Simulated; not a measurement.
The system is BaCo2As2.

```xyz
5
Lattice="-2.0010 2.0010 6.1956 2.0010 -2.0010 6.1956 2.0010 2.0010 -6.1956" Properties=species:S:1:pos:R:3 pbc="T T T"
Ba    0.0000    0.0000    0.0000
As    0.0000    0.0000    4.2492
As    0.0000    0.0000    8.1420
Co    2.0010    0.0000    3.0978
Co    0.0000    2.0010    3.0978
```

The cell is a database's computed one.

Base run:

```yaml
Program: an electronic-structure code
Functional: BLYP
Potentials_or_basis: built-in PAW
Cutoff: "420 eV (not typed: the program's choice for these potentials)"
k_mesh: 9 × 9 × 9
Occupations: fermi-dirac, width 0.05 eV
Spin: collinear spin, ferromagnetic start
Starting_moments: "[0.0, 0.0, 0.0, 2.0, 2.0] μB"
```

Its results: band gap on the k mesh none (metal or under the smearing width); pressure 6.5 GPa; net moment 1.09 μB per cell; site moments Ba +0.01; As +0.00; Co +0.52 μB; largest force 0.811 eV/Å.

**Question.** The run is repeated on the same cell with these changes: functional from BLYP to PBE; occupations from fermi-dirac, width 0.05 eV to gaussian, width 0.012 eV. What comes out?

**Answer.** Band gap on the k mesh none (metal or under the smearing width); pressure 1.2 GPa; net moment 1.08 μB per cell; site moments Ba +0.01; As -0.00; Co +0.53 μB; largest force 0.556 eV/Å.

Caveats: spin-orbit coupling is left out, which moves the levels of the heavy elements (some runs); the PAW data sets come from PBE, with cores solved anew for the run's functional, which leaves a small shift of forces and pressure (some runs).

Wall-clock times with 5 atoms in the input: PBE single point, 15 s; BLYP band structure, 23 s. They ran on 2 threads of AMD EPYC 9R45 (Zen 5). Launch command: `dft run input.yaml --threads 2 --pin off --max-ram 5632MiB --backend cpu --events-out ev --progress --plain --runs-dir out`. This isn't a like-for-like benchmark. The hosts were shared, and the program was a development build.
